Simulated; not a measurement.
# CdTe: from supercell energies to defect levels (Pb on the Cd site)

Theory: DFT PBE, scalar-relativistic, plane waves, PAW. Run with 420 eV cutoff, 2×2×2 k-mesh, shifted by half a step, Gaussian smearing of 0.01 eV, collinear spin in charge +1 alone.

Host crystal, relaxed:

```xyz
4
Lattice="4.6767 0.0000 0.0000 -2.3384 4.0502 0.0000 0.0000 0.0000 7.6655" Properties=species:S:1:pos:R:3 pbc="T T T"
Cd    0.0000    2.7001    0.0017
Cd    2.3384    1.3501    3.8344
Te    0.0000    2.7001    2.8729
Te    2.3384    1.3501    6.7056
```

The Pb on the Cd site was set at (0.333, 0.667, 0.000) of the host cell, in a supercell of 48 sites (1742 Å³), relaxed at fixed cell in each charge q. The host's Kohn–Sham gap is 0.61 eV and its static dielectric constant 12.1 (mean). For each charge: the supercell's free energy over the neutral one with q electrons exchanged at the valence band top, F(q) − F(0) + qE_v; the image-charge term; and the term that aligns the potential far from the defect with the host's.

Spin-orbit coupling is left out, which matters for the bands and energies of heavy elements.

| q | F(q) − F(0) + qE_v (eV) | image charge (eV) | alignment (eV) |
| --- | --- | --- | --- |
| +2 | -0.370 | 0.564 | -0.008 |
| +1 | -0.257 | 0.141 | 0.015 |
| 0 | 0.000 | 0.000 | 0.000 |

Task: Add the terms and find the levels between neighbouring charges, ε(q/q′) = [A(q′) − A(q)]/(q − q′), with and without the two corrections.

Result: A(q): 0.187 eV for +2, -0.101 eV for +1, 0.000 eV for 0.
```csv
level,corrected (eV over E_v),uncorrected (eV)
(+2/+1),-0.29,0.11
(+1/0),0.10,0.26
```

As a check, a point charge in a simple cubic cell of this volume has q²αe²/(2εL) = 0.141 q² eV (e² = 14.40 eV Å, α = 2.837, L = 12.03 Å); the shape of the real cell and the anisotropy of ε can change it somewhat. The term grows as q², so it pushes donor levels down and acceptor levels up.

Task: Which of these charges is lowest with the Fermi level at the valence band top, at mid-gap and at the conduction band bottom?

Result: The line A(q) + qE_F that lies lowest gives the charge: +1 at E_F = 0.00 eV, 0 at E_F = 0.31 eV, 0 at E_F = 0.61 eV. (+2/+1) falls outside this Kohn–Sham gap, so the change of charge isn't reached within it; the real gap is usually wider and may hold a localised level, while a level that comes from a carrier in the host's bands only marks the band edge and moves with it. In charge +2 the extra carrier may sit in the host's bands, sampled away from their edge; a term of -0.24 eV would put the level beside it at that edge (it also undoes corrections that don't apply to a spread carrier) and isn't included above. Charges beyond those computed could lie lower near the band edges.

Task: The neutral defect forms at 0.75 eV with atoms taken from and returned to the elements. What are the formation energies at those three Fermi levels, and what share of sites would hold the defect at 1200 K with E_F at mid-gap, if the host still stood at that temperature?

Result: E_f = E_f(0) + A(q) + qE_F = 0.65, 0.75, 0.75 eV. In the dilute limit the share is exp(−E_f/k_BT) = exp(−0.749/0.1034) = 7.2×10⁻⁴, leaving out degeneracy and vibrational entropy. Both elements stand at their elemental potentials, a limit that the host or competing compounds often put out of reach. The small cell and the narrow Kohn–Sham gap leave errors of tenths of an eV or more, which change the share by orders of magnitude.

Run times: 7 of the runs behind this needed 3.5 s to 14 min of wall time each (median 2.2 min), on 1 to 4 threads of Intel Xeon 6975P-C (Granite Rapids) or Intel Xeon at 2.5 GHz (Skylake/Cascade Lake), where recorded. For example: PBE single point, 2.2 min on 4 threads; PBE relaxation (3 runs), 4.4 to 14 min each on 4 threads. Launch command of the longest: `dft run input.yaml --threads 4 --pin off --max-ram 10240MiB --backend cpu --events-out ev --progress --plain --runs-dir out`. The times give a sense of scale, and aren't a controlled comparison. Some machines were shared, and the program was a development build.
